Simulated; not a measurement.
Tb2C, 3 atoms in the cell. It takes space group R-3m (No. 166, trigonal). Conventional cell: a = 3.613 Å, b = 3.613 Å, c = 18.551 Å, α = 90.00°, β = 90.00°, γ = 120.00°. Tb (site symmetry 3m) has 3 C at 2.48 Å as nearest neighbours. C (site symmetry -3m) has 6 Tb at 2.48 Å as nearest neighbours. The cell comes from a database or a generator and needn't be the stable form of this composition.

* Program: an electronic-structure code
* Task: single point
* Functional: PBE
* Potentials or basis: built-in PAW
* Cutoff: 420 eV (not typed: the program's choice for these potentials)
* k mesh: 7 × 7 × 7
* Occupations: fermi-dirac, width 0.05 eV
* Spin: collinear spin, ferromagnetic start
* Starting moments: [3.0, 3.0, 0.0] μB
* Fixed moment: 6 μB

Potentials or basis: built-in PAW.

Command:

```console
$ dft run input.yaml --threads 2 --pin off --max-ram 5632MiB --backend cpu --events-out ev --progress --plain --runs-dir out
```

Hardware: 2 threads of Intel(R) Xeon(R) Platinum 8488C (Sapphire Rapids) (shared host).

Problem. Estimate the wall time of this run.

Solution. Run time: 19 s on 2 threads of Intel(R) Xeon(R) Platinum 8488C (Sapphire Rapids) (shared host), peak memory 0.5 GiB. Counts: scf iterations 42, plane waves 1341, k points 44, bands 29.
